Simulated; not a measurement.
Tl3AsS3: reading a single point

```yaml
crystal:
  lattice:
    - [5.98275, 0.00000, 0.00000]
    - [-1.63601, 5.75471, 0.00000]
    - [-1.63601, -2.16595, 5.33155]
  atoms:
    - { symbol: Tl, position: [0.99570, 0.99570, 0.60880] }
    - { symbol: Tl, position: [0.60880, 0.99570, 0.99570] }
    - { symbol: Tl, position: [0.99570, 0.60880, 0.99570] }
    - { symbol: As, position: [0.44580, 0.44580, 0.44580] }
    - { symbol: S, position: [0.43100, 0.43100, 0.06700] }
    - { symbol: S, position: [0.06700, 0.43100, 0.43100] }
    - { symbol: S, position: [0.43100, 0.06700, 0.43100] }
```

Method: PBE, no spin polarisation; PAW, plane waves to 420 eV, 5×5×5 Γ-centred mesh, fermi-dirac occupations (width 0.1 eV), atoms fixed.

**Question.** What is the character of the valence top and the conduction bottom?

**Answer.** Within 0.7 eV of the edges, the states project mainly on S p (68 %) and Tl s (12 %) below the gap and on Tl p (65 %) and S p (17 %) above it.

**Question.** Is the cell too large or too small?

**Answer.** The pressure is 3.1 GPa (compression positive), so with the atoms held at these fractions the cell would first expand; the forces are large, so a full relaxation may end otherwise. The principal stresses 2.4, 3.5, 3.5 GPa differ, so its shape would change too.

**Question.** What is the band gap?

**Answer.** The gap is 0.87 eV, indirect (the least direct gap found is 0.96 eV).

**Question.** How is the charge shared?

**Answer.** Bader charges in e: Tl +0.53, As +0.78, S -0.79. In the mean As gives up most and S takes most.

Origin: a database entry at a rescaled volume. Caveats: no spin-orbit coupling, which can shift this gap by tenths of an eV; the mesh misses a band edge that the path finds.

The run behind this (7 atoms in its input) took 2.1 min of wall time on one thread (processor not recorded). The program was a development build.
